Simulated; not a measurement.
## Pressure against volume: TiRu

```
CELL_PARAMETERS angstrom
3.06957 0.00000 0.00000
0.00000 3.06957 0.00000
0.00000 0.00000 3.06957
ATOMIC_POSITIONS crystal
Ti 0.00000 0.00000 0.00000
Ru 0.50000 0.50000 0.50000
```

Structure from Materials Project entry mp-592 (possibly hypothetical), not relaxed further.

All numbers are computed: DFT, PBEsol, all-electron LAPW, scalar-relativistic; DFT, PBEsol, PAW with the program's default frozen-core files, scalar-relativistic.

For LAPW: a Γ-centred 11×11×11 k mesh, Fermi–Dirac smearing of 0.05 eV, basis error target 0.25 meV/atom, no spin polarisation. PAW takes a cutoff of 420 eV at this cell (files made with PBE, cores remade for this functional). The runs share mesh, smearing and spin set-up. Plane-wave (PAW) pressures include the program's estimate of the Pulay term.

The cell above is scaled evenly, with fractional coordinates and shape held.

```tsv
V/V(cell)	V (Å³/atom)	P, LAPW (GPa)	P, PAW (GPa)
0.9500	13.738	6.97	7.01
0.9750	14.100	0.48	0.52
1.0000	14.461	-5.17	-5.14
1.0250	14.823	-10.10	-10.07
1.0500	15.184	-14.40	-14.37
```

What do Birch–Murnaghan fits to the pressures give?

LAPW: V0 = 14.13 Å³/atom, B0 = 234 GPa, B0′ = 4.4; PAW: V0 = 14.13 Å³/atom, B0 = 234 GPa, B0′ = 4.4.

PAW's V0 lies 0.01 % from the all-electron value and its B0 -0.1 %. Symmetry fixes shape and coordinates here, so this is the relaxed modulus.

Cost: 10 timed runs behind this (inputs of 2 atoms) needed 3.9 to 33 s of wall time each (median 20 s), on one thread (processor not recorded). Launch command: `dft run input.yaml --threads 1 --pin off --max-ram 2048MiB --backend cpu --events-out ev --progress --plain --runs-dir out`. The program was a development build.
